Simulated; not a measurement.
Wanted: the native input for a run.

```
Task                                : band structure
Functional                          : PBEsol
Potentials or basis                 : built-in PAW
Cutoff                              : 420 eV (not typed: the program's choice for these potentials)
k mesh                              : 7 × 7 × 7
Occupations                         : fermi-dirac, width 0.05 eV
Spin                                : collinear spin, ferromagnetic start
Starting moments                    : [0.0, 3.0, 0.0, 0.0, 0.0] μB
Path                                : [["G", "X", "M", "G", "R", "X"], ["M", "R"]]
Points for each segment of the path : 14
```

FePbO3:

```
Pb Fe O
1.0
     3.94754    0.00000    0.00000
     0.00000    3.94754    0.00000
     0.00000    0.00000    3.94754
Pb Fe O
1 1 3
Direct
  0.00000 0.00000 0.00000
  0.50000 0.50000 0.50000
  0.00000 0.50000 0.50000
  0.50000 0.00000 0.50000
  0.50000 0.50000 0.00000
```

Measurements of this composition are mostly on another form, of space group No. 63.

The input as run:

input.yaml

```yaml
crystal:
  lattice:
    - [3.947544, 0.0, 0.0]
    - [0.0, 3.947544, 0.0]
    - [0.0, 0.0, 3.947544]
  atoms:
    - { symbol: Pb, position: [0.0, 0.0, 0.0] }
    - { symbol: Fe, position: [0.5, 0.5, 0.5], spin: 3.0 }
    - { symbol: O, position: [0.0, 0.5, 0.5] }
    - { symbol: O, position: [0.5, 0.0, 0.5] }
    - { symbol: O, position: [0.5, 0.5, 0.0] }
hamiltonian:
  xc: pbesol
  pseudopotentials: { kind: paw }
magnetization:
  spin_polarized: true
kpoints:
  mp_grid: { grid: [7, 7, 7] }
  band_path:
    path:
      - [[0.0, 0.0, 0.0], [0.0, 0.5, 0.0], [0.5, 0.5, 0.0], [0.0, 0.0, 0.0], [0.5, 0.5, 0.5], [0.0, 0.5, 0.0]]
      - [[0.5, 0.5, 0.0], [0.5, 0.5, 0.5]]
    npoints: 14
scf:
  occupations: { method: fermi_dirac, width: 0.05 }
  n_extra_bands: 12
output:
  forces: true
  stress: true
  eigenvalues: true
  fatbands: true
  write_density: true
  write_potential: true
  elf: true
  volumetric_format: npy
```

Potentials or basis: built-in PAW.

Command:

```sh
$ dft run input.yaml --threads 2 --pin off --max-ram 5632MiB --backend cpu --events-out ev --progress --plain --runs-dir out
```

It gave:

| Property | Result |
| --- | --- |
| Pressure | -12.9 GPa |
| Band gap on the k mesh | none (metal or under the smearing width) |
| Net moment | 3.82 μB per cell |
| Absolute moment | 3.87 μB per cell |
| Site moments | Pb +0.03; Fe +2.92; O +0.18 μB |

Caveat: the pressure holds a Pulay correction of +0.7 GPa for the finite cutoff; spin-orbit coupling is left out, which moves the levels of the heavy elements; a cell with one magnetic atom can't hold antiferromagnetic order, which such compounds often take; semilocal functionals often make such compounds metallic where correlation or magnetic order opens a gap, which also shifts bond lengths; the PAW data sets come from PBE, with cores solved anew for the run's functional, which leaves a small shift of forces and pressure.

It took 13 s on 2 threads of Arm Neoverse V1, on a shared host, peak memory 0.4 GiB.
